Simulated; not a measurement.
# KBr, single run

The command:

```bash
dft run input.yaml --threads 1 --pin off --max-ram 2560MiB --backend cpu --events-out ev --progress --plain --runs-dir out
```

Input:

```yaml
crystal:
  lattice:
    - [0.0, 3.293697, 3.293697]
    - [3.293697, 0.0, 3.293697]
    - [3.293697, 3.293697, 0.0]
  atoms:
    - { symbol: K, position: [0.0, 0.0, 0.0] }
    - { symbol: Br, position: [0.5, 0.5, 0.5] }
  symmetry: { tolerance: 0.0003 }
kpoints:
  mp_grid: { grid: [5, 5, 5], shift: [0, 0, 0] }
magnetization:
  spin_polarized: false
scf:
  occupations: { method: fermi_dirac }
  max_iter: 60
hamiltonian:
  pseudopotentials: { kind: paw }
  xc: pbe
basis:
  ecutwfc: 420
output:
  forces: true
  stress: true
  eigenvalues: true
ENCUT: 0.3
```

Origin of the cell: a database entry, scaled a little.

Output:

```
Error: YAML parse error: error: line 26 column 1: unknown field `ENCUT`, expected one of crystal, accuracy, basis, kpoints, hamiltonian, magnetization, projection, total_charge, correlation, batch, efield, external_charges, scf, relax, neb, saddle, md, ramp, phonons, dielectric, real_time, elastic, magnetic_configurations, gw, evaluate, workflow, output, checkpoint, execution
  --> <input>:26:1
   |
24 |   stress: true
25 |   eigenvalues: true
26 | ENCUT: 0.3
   | ^ unknown field `ENCUT`, expected one of crystal, accuracy, basis, kpoints, hamiltonian, magnetization, projection, total_charge, correlation, batch, efield, external_charges, scf, relax, neb, saddle, md, ramp, phonons, dielectric, real_time, elastic, magnetic_configurations, gw, evaluate, workflow, output, checkpoint, execution
```

Why did it fail?

It holds a keyword of another program: `ENCUT` typed as 0.3. The program refused the input.

The run behind this (2 atoms in its input) lasted 0.02 s of wall time on one thread of Arm Neoverse V2. The host was shared, so the time is rough. The program was a development build.
